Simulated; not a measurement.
Runs of the program on S. The structure is trigonal, space group R-3 (No. 148). Conventional cell: a = 10.818 Å, b = 10.818 Å, c = 4.280 Å, α = 90.00°, β = 90.00°, γ = 120.00°. Around S (site symmetry 1) lie 2 S at 2.06 Å. This isn't the form of S at room conditions, which is orthorhombic, of S8 rings.

| level | gap on the mesh (eV) | pressure (GPa) | relaxed volume (Å³/atom) |
| --- | --- | --- | --- |
| PBEsol+D3(BJ)-ATM | 1.76 | 0.0 | 20.08 |
| PBEsol+D4 | 1.79 | 0.0 | (b) |
| PBEsol | (a) | 0.0 | 22.87 |
| PBEsol+D3(BJ) | 1.74 | 0.0 | 19.81 |

Alike in all rows: task relaxation of cell and atoms; potentials or basis built-in PAW; no spin polarisation; cell relaxed; k mesh 7 × 7 × 7; cutoff (eV) 420; smearing fermi-dirac 0.05 eV.

Fill in the values left out.

(a) 2.04; (b) 20.41.

Caveats: odd divisions of the mesh miss points on the zone boundary, where band edges often lie, so the gap on the mesh can be too wide; the plane-wave basis is chosen anew once the cell has moved, so the energies of steps on either side of that aren't comparable; the PAW data sets come from PBE, with cores solved anew for the run's functional, which leaves a small shift of forces and pressure; the volume moved by over 15 % (some runs).

A k mesh can miss the band edges.

Timing: 4 timed runs behind this (inputs of 6 atoms) took 47 to 54 s of wall time each, on 2 threads of Arm Neoverse V1. Of these: PBEsol+D4 cell relaxation, 47 s; PBEsol cell relaxation, 49 s; PBEsol+D3(BJ) cell relaxation, 54 s. The times give a sense of scale, and aren't a controlled comparison. The hosts were shared, so the times are rough. The program was a development build.
